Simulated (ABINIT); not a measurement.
ZrS:

```xyz
2
Lattice="0.0000 2.6250 2.6250 2.6250 0.0000 2.6250 2.6250 2.6250 0.0000" Properties=species:S:1:pos:R:3 pbc="T T T"
Zr    0.0000    0.0000    0.0000
S     2.6250    2.6250    2.6250
```

Base run:

```yaml
Program: ABINIT 10.8.3 (patched build)
Functional: PBE
Potentials_or_basis: JTH PAW PBE v2.0
Cutoff: 544 eV
k_mesh: 7 × 7 × 7
Occupations: fermi-dirac, width 0.05 eV
Spin: no spin polarisation
```

Its results: band gap on the k mesh none (metal or under the smearing width); pressure -1.8 GPa.

Question: After a change of settings the same cell gave: band gap on the k mesh none (metal or under the smearing width); pressure -2.4 GPa. Which change was it?
A. k mesh from 7 × 7 × 7 to 5 × 5 × 5
B. functional from PBE to WC; k mesh from 7 × 7 × 7 to 9 × 9 × 9
C. functional from PBE to PBEsol
D. functional from PBE to BP86; k mesh from 7 × 7 × 7 to 9 × 9 × 9

Answer: A.

Caveats: some runs use coarse meshes.

Timing: 13 timed runs behind this (inputs of 2 atoms) needed 5 to 97 s of wall time each (median 37 s), on one thread of AMD EPYC 9R14 (Zen 4) or Arm Neoverse V2. The hosts were shared with other jobs, which can slow a run.
